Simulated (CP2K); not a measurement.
Runs of CP2K 2026.2 on SiC (Moissanite 3C). The structure is cubic, space group F-43m (No. 216). Conventional cell: a = 4.358 Å, b = 4.358 Å, c = 4.358 Å, α = 90.00°, β = 90.00°, γ = 90.00°. Si (site symmetry -43m) has 4 C at 1.89 Å as nearest neighbours. Around C (site symmetry -43m) lie 4 Si at 1.89 Å. 

| task | level | potentials or basis | cell | k mesh | smearing | EPS_DEFAULT | EPS_SCF | k points reduced by the point group | NGRIDS | CUTOFF of the grids | gap on the mesh (eV) | pressure (GPa) | V0 of scaled cells (Å³/atom) | relaxed volume (Å³/atom) | B0 (GPa) |
| --- | --- | --- | --- | --- | --- | --- | --- | --- | --- | --- | --- | --- | --- | --- | --- |
| single point | PBE | POTENTIAL_UZH Si GTH-PBE-q4, C GTH-PBE-q4; TZVP-MOLOPT-PBE-GTH basis | as given | 10 × 10 × 10 | gaussian 0.03 eV | 1.0E-10 | 1.0E-6 | yes | 5 | 450 Ry | 1.55 | 2.7 | - | - | - |
| relaxation of cell and atoms | LDA | POTENTIAL_UZH Si GTH-PBE-q4, C GTH-PBE-q4; TZVP-MOLOPT-PBE-GTH basis | relaxed | 8 × 8 × 8 | fermi-dirac 0.05 eV | 1.0E-10 | 1.0E-6 | - | 5 | 675 Ry | 1.40 | 0.0 | - | 10.43 | - |
| band structure | TB-mBJ | POTENTIAL_UZH Si GTH-PBE-q4, C GTH-PBE-q4; TZVP-MOLOPT-PBE-GTH basis | as given | 10 × 10 × 10 | fermi-dirac 0.05 eV | 1.0E-9 | 1.0E-6 | yes | 5 | 675 Ry | 1.99 | - | - | - | - |
| relaxation of cell and atoms | OLYP | POTENTIAL_UZH Si GTH-PBE-q4, C GTH-PBE-q4; TZVP-MOLOPT-PBE-GTH basis | relaxed | 8 × 8 × 8 | fermi-dirac 0.05 eV | 1.0E-10 | 1.0E-6 | - | 5 | 675 Ry | 1.65 | 0.0 | - | (c) | - |
| equation of state | LDA | GTH_POTENTIALS Si GTH-PADE-q4, C GTH-PADE-q4; TZVP-MOLOPT-PBE-GTH basis | as given | 10 × 10 × 10 | fermi-dirac 0.1 eV | 1.0E-10 | 1.0E-6 | yes | 5 | 450 Ry | - | - | 10.09 | - | 227 |
| equation of state | LDA | GTH_POTENTIALS Si GTH-PADE-q4, C GTH-PADE-q4; TZVP-MOLOPT-PBE-GTH basis | as given | 10 × 10 × 10 | fermi-dirac 0.05 eV | 1.0E-9 | 1.0E-6 | yes | 5 | 450 Ry | - | - | 10.09 | - | 227 |
| relaxation of cell and atoms | PBE | POTENTIAL_UZH Si GTH-PBE-q4, C GTH-PBE-q4; TZVP-MOLOPT-PBE-GTH basis | relaxed | 8 × 8 × 8 | fermi-dirac 0.05 eV | 1.0E-10 | 1.0E-6 | - | 5 | 675 Ry | 1.55 | 0.0 | - | - | - |
| band structure | r2SCAN | POTENTIAL_UZH Si GTH-SCAN-q4, C GTH-SCAN-q4; TZVP-MOLOPT-SCAN-GTH basis | as given | 10 × 10 × 10 | fermi-dirac 0.1 eV | 1.0E-10 | 1.0E-6 | yes | 4 | 675 Ry | 1.76 | -0.9 | - | - | - |
| band structure | TB-mBJ | POTENTIAL_UZH Si GTH-PBE-q4, C GTH-PBE-q4; TZVP-MOLOPT-PBE-GTH basis | as given | 10 × 10 × 10 | fermi-dirac 0.01 eV | 1.0E-9 | 1.0E-6 | yes | 5 | 675 Ry | 1.99 | - | - | - | - |
| equation of state | PBE | POTENTIAL_UZH Si GTH-PBE-q4, C GTH-PBE-q4; TZVP-MOLOPT-PBE-GTH basis | as given | 10 × 10 × 10 | fermi-dirac 0.05 eV | 1.0E-10 | 1.0E-6 | yes | 4 | 450 Ry | - | - | 10.47 | - | (a) |
| band structure | BLYP | GTH_POTENTIALS Si GTH-BLYP-q4, C GTH-BLYP-q4; TZVP-MOLOPT-PBE-GTH basis | as given | 10 × 10 × 10 | fermi-dirac 0.05 eV | 1.0E-10 | 1.0E-6 | yes | 4 | 450 Ry | 1.90 | (b) | - | - | - |

Alike in all rows: no spin polarisation.

Problem. Estimate the missing entries.

Solution. (a) 211; (b) 6.1; (c) 10.25.

Caveats: the basis of atomic orbitals isn't converged, which shifts pressures, moduli and gaps; the potentials were made for another functional, which shifts forces and pressure (some runs); the run breaks the cell's symmetry a little (some runs); this is a model potential without an energy functional, so only levels have meaning (some runs); more than 0.5 GPa of stress was left at the end, so the final cell isn't listed (some runs).

A k mesh can miss the band edges.

Not every run made on this cell is shown here.

Time and hardware: 11 timed runs behind this (inputs of 2 atoms) took 52 s to 4.9 min of wall time each (median 2.5 min), on 1 to 2 threads of various AMD EPYC and Arm Neoverse processors. Among them: PBE single point, 52 s on one thread; r2SCAN band structure, 90 s on one thread; TB-mBJ band structure (2 runs), 1.7 to 2 min each on 1 to 2 threads; PBE cell relaxation, 2.5 min on one thread; OLYP cell relaxation, 2.6 min on one thread; PBE equation of state, 4.9 min on one thread. The times give a sense of scale, and aren't a controlled comparison. The hosts were shared with other jobs.
